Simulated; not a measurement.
## LaOF

```yaml
crystal:
  lattice:
    - [4.08470, 0.00000, 0.00000]
    - [0.00000, 4.08470, 0.00000]
    - [0.00000, 0.00000, 5.82950]
  atoms:
    - { symbol: La, position: [0.50000, 0.00000, 0.78490] }
    - { symbol: La, position: [0.00000, 0.50000, 0.21510] }
    - { symbol: O, position: [0.00000, 0.00000, 0.00000] }
    - { symbol: O, position: [0.50000, 0.50000, 0.00000] }
    - { symbol: F, position: [0.00000, 0.00000, 0.50000] }
    - { symbol: F, position: [0.50000, 0.50000, 0.50000] }
```

Atoms are numbered in the order listed.

Conventional cell: a = 4.085 Å, b = 4.085 Å, c = 5.830 Å, α = 90.00°, β = 90.00°, γ = 90.00°. Around La (atom 1) lie 4 O at 2.40 Å and 4 F at 2.63 Å. O (atom 3) has 4 La at 2.40 Å as nearest neighbours. F (atom 5) is surrounded by 4 La at 2.63 Å and 4 F at 2.89 Å and 2 O at 2.91 Å.

The cell is COD entry 7037053, as deposited and not checked against the literature; nothing was relaxed.

No spin–orbit coupling, which matters for the heavy atoms here.

Methods: DFT, PBE, all-electron LAPW, scalar-relativistic; DFT, PBE, PAW with the program's default frozen-core files, scalar-relativistic; DFT, PBE, all-electron PAW with datasets made for the crystal, scalar-relativistic.

For LAPW: a Γ-centred 6×6×4 k mesh, Fermi–Dirac smearing of 0.02 eV, basis error target 1 meV/atom, no spin polarisation. PAW takes a cutoff of 420 eV at this cell. The crystal-made all-electron datasets (AE datasets) take a cutoff of 360 eV at this cell. The runs share mesh, smearing and spin set-up. Values come from LAPW unless marked.

No spin–orbit coupling: at heavy atoms the gradients can be off by tens of per cent for that reason.

```json
{
  "Smallest direct gap on the path": "4.71 eV",
  "Bader charges (from the PAW run)": "La1 +2.14, O3 -1.31, F5 -0.83 e",
  "Largest force": "0.037 eV/Å on La1",
  "Löwdin charges (with 0.10 e of the cell spilling out of the atomic basis, so their sizes and signs hang on that basis)": "La1 1.08, O3 -0.57, F5 -0.45 e",
  "Band gap": "4.61 eV, indirect from the line A (0.5, 0.5, 0.5)–Z (0, 0, 0.5) to A (0.5, 0.5, 0.5)",
  "Field gradients Vzz (crystal-made datasets)": "La1 3.73 (η = 0.00), O3 -0.03 (η = 0.00), F5 0.13 (η = 0.00) in 10²¹ V/m²",
  "Volume per atom": "16.21 Å³"
}
```

Predict this quantity. Stress xx, yy, zz (compression positive).

1.01, 1.01, 1.36 GPa.

Give the computed value. Pressure at this cell.

1.12 GPa.

Time and hardware: 3 timed runs behind this (inputs of 6 atoms) took 18 to 29 s of wall time each, on 2 threads (processor not recorded). The program was a development build.
